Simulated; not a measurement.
**CuPd: the effect of functional**

The system is CuPd.

```
CELL_PARAMETERS angstrom
1.33627 0.77150 4.16193
-1.33627 0.77150 4.16193
0.00000 -1.54299 4.16193
ATOMIC_POSITIONS crystal
Pd 0.50000 0.50000 0.50000
Cu 0.00000 0.00000 0.00000
```

The cell comes from a database or a generator and needn't be the stable form of this composition.

The cell isn't the ideal one: volume scaled by 0.96.

Alike in all runs:

* Program: an electronic-structure code
* Task: single point
* Potentials or basis: all-electron LAPW, scalar-relativistic
* Cutoff: 295 eV (chosen from the basis error)
* Basis error allowed: 0.001 eV/atom
* k mesh: 11 × 11 × 11
* Occupations: fermi-dirac, width 0.05 eV
* Spin: no spin polarisation

```tsv
functional	pressure (GPa)
LDA	-2.8
PBEsol	3.5
r2SCAN	?
```

Question: What does the run with functional r2SCAN give?

Answer: Pressure 7.1 GPa.

Runs at the PBE level aren't shown here.

Wall time of the runs with 2 atoms in the input: LDA single point, 49 s; r2SCAN single point, 53 s; PBEsol single point, 63 s. They ran on one thread of Intel Xeon at 2.7 GHz. This isn't a like-for-like benchmark. The hosts were shared, and the program was a development build.
